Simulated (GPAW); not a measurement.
The system is TaS2.

```xyz
3
Lattice="3.3500 0.0000 0.0000 -1.6750 2.9012 0.0000 0.0000 0.0000 5.8600" Properties=species:S:1:pos:R:3 pbc="T T T"
Ta    0.0000    0.0000    0.0000
S     1.6750    0.9671    4.3950
S     0.0000    1.9341    1.4650
```

```yaml
Program: GPAW 26.7.0
Task: relaxation of cell and atoms
Functional: BP86
Potentials_or_basis: PAW data sets generated in the run's folder for this functional
Cutoff: 600 eV
Basis: pw
k_mesh: 7 × 7 × 4
Occupations: fermi-dirac, width 0.05 eV
Spin: no spin polarisation
```

At the start: pressure 9.8 GPa; volume 18.98 Å³/atom.

Q: How do energy, volume and symmetry change on relaxing?

A: Over 14 steps the energy falls by 45.6 meV/atom and the volume is 21.15 Å³/atom (+11.4 %); space group P-3m1 (No. 164, to 0.05 Å).

Step by step:
```csv
step,energy change (eV),largest force (eV/Å),pressure (GPa),volume (Å³)
1,0.0000,1.2115,9.81,56.95
2,-0.0793,0.6353,5.65,57.91
3,-0.1193,0.0523,0.80,59.22
4,-0.1201,0.0946,0.46,59.37
5,-0.1215,0.1441,-0.02,59.70
6,-0.1240,0.1770,-0.57,60.33
7,-0.1273,0.1521,-0.91,61.26
8,-0.1299,0.0607,-0.73,62.06
9,-0.1310,0.0196,-0.35,62.35
10,-0.1317,0.0661,-0.04,62.43
11,-0.1330,0.1079,0.36,62.50
12,-0.1347,0.1093,0.59,62.67
13,-0.1362,0.0589,0.45,63.05
14,-0.1367,0.0108,0.16,63.44
```

Final structure:
```
CELL_PARAMETERS angstrom
3.39774 0.00000 0.00000
-1.69887 2.94253 0.00000
0.00000 0.00000 6.34547
ATOMIC_POSITIONS crystal
Ta 0.00000 0.00000 0.00000
S 0.66667 0.33333 0.75995
S 0.33333 0.66667 0.24005
```

Caveat: the real-space grid changes only in steps as the cell moves; the volume moved by +11 % from the deposited cell, more than functionals usually miss.

Time and hardware: the BP86 cell relaxation behind this (3 atoms in its input) took 1.9 min on one thread of AMD EPYC 9R45 (Zen 5). The host was shared with other jobs.
